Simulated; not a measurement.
The system is SiO2.

```
Si O
1.0
     5.18680    0.00000    0.00000
     0.00000    8.46472    0.00000
    -2.55106    0.00000    4.56164
Si O
4 8
Direct
  0.71090 0.56358 0.31432
  0.28910 0.06358 0.68568
  0.37758 0.43879 0.64761
  0.62242 0.93879 0.35239
  0.66648 0.75114 0.33402
  0.43629 0.96511 0.52376
  0.55918 0.51224 0.97359
  0.33352 0.25114 0.66598
  0.56371 0.46511 0.47624
  0.44082 0.01224 0.02641
  0.06137 0.52664 0.47094
  0.93863 0.02664 0.52906
```

The cell comes from a database or a generator and needn't be the stable form of this composition.

* Program: an electronic-structure code
* Task: relaxation of cell and atoms
* Functional: PBE
* Dispersion: D3(BJ)-ATM
* Potentials or basis: built-in PAW
* Cutoff: 420 eV (not typed: the program's choice for these potentials)
* k mesh: 6 × 3 × 6
* Occupations: fermi-dirac, width 0.05 eV
* Spin: no spin polarisation

At the start: volume 16.69 Å³/atom.

**Question.** How do energy, volume and symmetry change on relaxing?

**Answer.** It ends after 22 steps and the volume is 14.68 Å³/atom (-12.0 %); space group C222_1 (No. 20, to 0.05 Å).

The path:
```tsv
step	energy change (eV)	largest force (eV/Å)	volume (Å³)
1	0.0000	0.0424	200.28
2	-0.0100	0.0863	199.29
3	-0.0431	0.2062	195.56
4	-0.0894	0.2782	190.15
5	-0.1338	0.2581	183.26
6	-0.1543	0.1321	183.73
7	-0.1946	0.0736	182.40
8	-0.2143	0.0517	181.24
9	-0.2272	0.0650	180.10
10	-0.2328	0.2689	178.93
11	-0.2369	0.2308	178.87
12	-0.2387	0.0049	179.70
13	-0.2387	0.0267	179.88
14	-0.2393	0.0369	179.75
15	-0.2395	0.0094	179.72
16	-0.2060	0.0093	179.72
17	-0.2177	0.0115	177.23
18	-0.2199	0.0126	176.58
19	-0.2202	0.0065	176.51
20	-0.2104	0.0065	176.51
21	-0.2116	0.0010	176.18
22	-0.2105	0.0009	176.18
```

Final structure:
```
Si O
1.0
     4.88869    0.00000   -0.02303
     0.00000    8.17321    0.00000
    -2.42469    0.00000    4.42077
Si O
4 8
Direct
  0.76541 0.56419 0.32658
  0.23459 0.06419 0.67342
  0.43909 0.43832 0.67396
  0.56091 0.93832 0.32604
  0.65077 0.75125 0.30141
  0.43477 0.94630 0.57042
  0.71610 0.50112 0.00039
  0.34923 0.25125 0.69859
  0.56523 0.44630 0.42958
  0.28390 0.00112 0.99961
  0.13602 0.55633 0.57112
  0.86398 0.05633 0.42888
```

Caveat: the plane-wave basis is chosen anew once the cell has moved, so the energies of steps on either side of that aren't comparable; the pressure holds a Pulay correction of +0.5 GPa for the finite cutoff.

Cost: the run behind this (12 atoms in its input) took 4.4 min of wall time on 4 threads of Arm Neoverse V1, with a peak memory of 0.66 GiB. Launch command: `dft run input.yaml --threads 4 --pin off --max-ram 11264MiB --backend cpu --events-out ev --progress --plain --runs-dir out`. The host was shared, so the time is rough. The program was a development build.
